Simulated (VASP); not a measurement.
# Mo2C under changes of volume

One of the cells (12.757 Å³/atom); the others are scaled copies at fixed shape and fractional positions:

```
CELL_PARAMETERS angstrom
3.07629 0.00000 0.00000
-1.53814 2.66414 0.00000
0.00000 0.00000 4.66968
ATOMIC_POSITIONS crystal
Mo 0.66667 0.33333 0.75023
Mo 0.33333 0.66667 0.24977
C 0.00000 0.00000 0.50000
```

The cell comes from a database or a generator and needn't be the stable form of this composition.

| Item | Value |
| --- | --- |
| Program | VASP 6.6.1 |
| Functional | PBE |
| Potentials or basis | VASP PAW PBE potentials, release 64 (Mo_sv, C) |
| Cutoff | 520 eV |
| k mesh | 10 × 10 × 6 |
| Occupations | fermi-dirac, width 0.05 eV |
| Spin | no spin polarisation |

```csv
volume (Å³/atom),energy over the lowest point (meV/atom),pressure (GPa),largest force (eV/Å)
11.757,59.15,24.2,0.766
12.007,?,?,?
12.257,8.09,8.9,0.286
12.757,0.00,-3.4,0.124
13.007,9.44,-8.7,0.306
13.257,26.67,-13.4,0.474
```

Question: What does the run at 12.007 Å³/atom give?

Answer: Energy over the lowest point 27.67 meV/atom; pressure 16.2 GPa; largest force 0.516 eV/Å.

Worked out: A Birch-Murnaghan fit of order 3 (a polynomial in V^(-2/3)) to the other rows has its minimum at 12.61 Å³/atom with B0 = V·E''(V) = 298 GPa and B' = 4.3 at fixed shape and positions, which overstates the stiffness. It gives 27.66 meV/atom at 12.007 Å³/atom, against the run's 27.67, and -dE/dV = 16.2 GPa, against 16.2.

Energies are extrapolated to zero smearing.

Timing: 6 timed runs behind this (PBE equation of state; inputs of 3 atoms) took 29 to 39 s of wall time each (median 33 s), on one MPI rank of Intel Xeon Platinum 8488C (Sapphire Rapids). Launch command: `mpirun -np 1 vasp_std > vasp.out`. The hosts were shared, so the times are rough.
